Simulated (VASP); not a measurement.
# GaAs: relaxation of cell and atoms with BLYP+D4

The system is GaAs.

```xyz
4
Lattice="3.9936 0.0000 0.0000 -1.9968 3.4586 0.0000 0.0000 0.0000 6.5861" Properties=species:S:1:pos:R:3 pbc="T T T"
As    1.9968    1.1529    5.7564
As    0.0000    2.3057    2.4633
Ga    1.9968    1.1529    3.2929
Ga    0.0000    2.3057    6.5860
```

Measurements of this composition are mostly on another form, of space group No. 216.

```yaml
Program: VASP 6.6.1
Task: relaxation of cell and atoms
Functional: BLYP
Dispersion: D4
Potentials_or_basis: VASP PAW PBE potentials, release 64 (As, Ga_d)
Cutoff: 600 eV
k_mesh: 8 × 8 × 4
Occupations: fermi-dirac, width 0.05 eV
Spin: no spin polarisation
Further_INCAR_settings: ALGO = Fast; EDIFF = 1e-07; IBRION = 2; EDIFFG = -0.01; NSW = 60; ISIF = 3
```

The relaxed volume is 22.99 Å³/atom, the relaxed cell is a = 4.006 Å, b = 4.006 Å, c = 6.617 Å, α = 90.00°, β = 90.00°, γ = 120.00° and the space group after relaxing (to 0.05 Å) is P6_3mc (No. 186). The energy gained by relaxing is 0.6 meV/atom, the ionic steps are 5 and the pressure after relaxing is 0.0 GPa. The largest force after relaxing is 0.010 eV/Å, the band gap on the k mesh is 0.26 eV, direct and the dispersion energy per atom is -0.781 eV.

Forces on the atoms (eV/Å):
```
As   0.000  0.000 -0.010
As   0.000  0.000 -0.010
Ga   0.000  0.000  0.010
Ga   0.000  0.000  0.010
```

Step by step:
```
step  energy change (eV)  largest force (eV/Å)  pressure (GPa)  volume (Å³)
   1              0.0000                0.0389            0.74        90.97
   2             -0.0022                0.0085           -0.29        92.35
   3             -0.0025                0.0169           -0.03        91.98
   4             -0.0025                0.0175            0.01        91.96
   5             -0.0025                0.0097            0.00        91.95
```

Final structure:
```cif
data_structure
_symmetry_space_group_name_H-M 'P 1'
_symmetry_Int_Tables_number 1
_cell_length_a 4.0056
_cell_length_b 4.0056
_cell_length_c 6.6173
_cell_angle_alpha 90.000
_cell_angle_beta 90.000
_cell_angle_gamma 120.000
_cell_volume 91.95
loop_
_atom_site_label
_atom_site_type_symbol
_atom_site_fract_x
_atom_site_fract_y
_atom_site_fract_z
_atom_site_occupancy
As1 As 0.66667 0.33333 0.87370 1
As2 As 0.33333 0.66667 0.37370 1
Ga1 Ga 0.66667 0.33333 0.50030 1
Ga2 Ga 0.33333 0.66667 0.00030 1
```

Levels at points of the mesh, in eV from the valence-band top:
```
           k point  band 15  band 16  band 17  band 18  band 19  band 20  band 21  band 22
(0.00, 0.00, 0.00)    -1.21    -0.21     0.00     0.00     0.26     0.71     3.51     3.51
(0.50, 0.00, 0.00)    -4.00    -2.64    -2.33    -1.19     1.43     2.24     3.88     4.60
(0.00, 0.00, 0.50)    -0.69    -0.69    -0.69    -0.69     1.40     1.40     4.33     4.33
(0.50, 0.00, 0.50)    -2.18    -2.18    -2.04    -2.04     1.30     1.30     3.06     3.06
```

It took 4.4 min on 1 thread of Intel(R) Xeon(R) Platinum 8488C (Sapphire Rapids), with other jobs on the host, peak memory 0.27 GiB.

Caveat: the PAW data sets were made with another functional, which shifts forces and pressure a little. Expect the measured gap to be larger: semilocal functionals such as BLYP lack the derivative discontinuity.
